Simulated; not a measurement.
# GaAs: changes ranked by their effect on the gap on the k mesh

```xyz
2
Lattice="0.0000 2.8268 2.8268 2.8268 0.0000 2.8268 2.8268 2.8268 0.0000" Properties=species:S:1:pos:R:3 pbc="T T T"
Ga    0.0000    0.0000    0.0000
As    4.2403    4.2403    4.2403
```

Atom numbers follow the list: Ga1, As2.

The cell is COD entry 9008845, as deposited and not checked against the literature; nothing was relaxed.

Theory: DFT, PBE, all-electron LAPW, scalar-relativistic.

The runs use a Γ-centred 11×11×11 k mesh, Fermi–Dirac smearing of 0.05 eV, basis error target 0.5 meV/atom, no spin polarisation.

Semilocal functionals give too small gaps.

In this reference run the gap on the k mesh is 0.52 eV. Each change below is made alone, on the same k mesh, with fractional coordinates held unless an atom is moved; x, y and z are the Cartesian axes.

(1) One change shifts the gap on the k mesh by -0.23 eV. Which?
A. atom 2 (As) moved by (0.0800, 0.0000, 0.0000) Å
B. volume scaled by 1.02
C. equal xy, yz and zx engineering shear strains of +3 %
D. volume scaled by 0.97
E. equal xy, yz and zx engineering shear strains of -2 %
F. volume scaled by 1.04

Results:

(1) A. The others give: volume scaled by 1.02, -0.15 eV; equal xy, yz and zx engineering shear strains of -2 %, -0.04 eV; volume scaled by 1.04, -0.29 eV; volume scaled by 0.97, +0.23 eV; equal xy, yz and zx engineering shear strains of +3 %, -0.08 eV.

Cost: 7 timed runs behind this (inputs of 2 atoms) needed 18 s to 3 min of wall time each (median 42 s), on one thread of Arm Neoverse V1 or Intel Xeon 6975P-C (Granite Rapids), where recorded. Launch command of the longest: `dft run input.yaml --threads 1 --pin off --max-ram 2048MiB --backend cpu --events-out ev --progress --plain --runs-dir out`. Some hosts were shared, so the times are rough. The program was a development build.
